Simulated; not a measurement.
YTe:

```
CELL_PARAMETERS angstrom
0.00000 3.04000 3.04000
3.04000 0.00000 3.04000
3.04000 3.04000 0.00000
ATOMIC_POSITIONS crystal
Te 0.00000 0.00000 0.00000
Y 0.50000 0.50000 0.50000
```

| Property | Result |
| --- | --- |
| Program | unnamed code |
| Task | relaxation of cell and atoms |
| Functional | r2SCAN |
| Potentials or basis | built-in PAW |
| Cutoff | 500 eV (not typed: the program's choice for these potentials) |
| k mesh | 8 × 8 × 8 |
| Occupations | fermi-dirac, width 0.05 eV |
| Spin | no spin polarisation |
| Hubbard terms | Y d U = 3 eV |

At the start: volume 28.09 Å³/atom.

**Question.** How do energy, volume and symmetry change on relaxing?

**Answer.** It ends after 7 steps and the volume is 30.79 Å³/atom (+9.6 %); space group Fm-3m (No. 225, to 0.05 Å).

Step by step:
```
step  energy change (eV)  largest force (eV/Å)  volume (Å³)
   1              0.0000                0.0000        56.19
   2             -0.0657                0.0000        65.05
   3             -0.0970                0.0000        62.08
   4             -0.0978                0.0000        61.52
   5             -0.0989                0.0000        61.52
   6             -0.0989                0.0000        61.58
   7             -0.0989                0.0000        61.58
```

Final structure:
```
Te Y
1.0
     0.00000    3.13424    3.13424
     3.13424    0.00000    3.13424
     3.13424    3.13424    0.00000
Te Y
1 1
Direct
  0.00000 0.00000 0.00000
  0.50000 0.50000 0.50000
```

Caveat: the plane-wave basis is chosen anew once the cell has moved, so the energies of steps on either side of that aren't comparable; U without spin polarisation on a metal has little footing; the PAW data sets come from PBE, with cores solved anew for the run's functional, which leaves a small shift of forces and pressure; the U is typed as a test and isn't derived for this compound.

The r2SCAN+U cell relaxation behind this (2 atoms in its input) needed 24 s of wall time on 2 threads of Arm Neoverse V1, with a peak memory of 0.59 GiB. Launch command: `dft run input.yaml --threads 2 --pin off --max-ram 5632MiB --backend cpu --events-out ev --progress --plain --runs-dir out`. The host was shared, and the program was a development build.
